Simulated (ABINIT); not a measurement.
Crystal: SiC (Moissanite 3C).

```
Si C
1.0
     0.00000    2.17900    2.17900
     2.17900    0.00000    2.17900
     2.17900    2.17900    0.00000
Si C
1 1
Direct
  0.00000 0.00000 0.00000
  0.75000 0.75000 0.75000
```

* Program: ABINIT 10.8.3 (patched build)
* Task: relaxation of cell and atoms
* Functional: LDA
* Potentials or basis: PseudoDojo NC SR LDA v0.4.1 standard
* Cutoff: 1116 eV
* k mesh: 8 × 8 × 8
* Occupations: fermi-dirac, width 0.05 eV
* Spin: no spin polarisation

At the start: pressure -4.9 GPa; volume 10.35 Å³/atom.

**Question.** How do energy, volume and symmetry change on relaxing?

**Answer.** Over 4 steps the energy falls by 3.5 meV/atom and the volume is 10.12 Å³/atom (-2.2 %); space group F-43m (No. 216, to 0.05 Å).

Step by step:
```csv
step,energy change (eV),largest force (eV/Å),pressure (GPa),volume (Å³)
1,0.0000,0.0000,-4.87,20.69
2,-0.0063,0.0000,-1.65,20.39
3,-0.0070,0.0000,0.04,20.23
4,-0.0070,0.0000,0.00,20.24
```

Final structure:
```
CELL_PARAMETERS angstrom
0.00000 2.16290 2.16290
2.16290 0.00000 2.16290
2.16290 2.16290 0.00000
ATOMIC_POSITIONS crystal
Si 0.00000 0.00000 0.00000
C 0.75000 0.75000 0.75000
```

The LDA cell relaxation behind this (2 atoms in its input) needed 51 s of wall time on one thread of Arm Neoverse V1. Command: `abinit run.abi > log 2>&1`. The host was shared with other jobs.
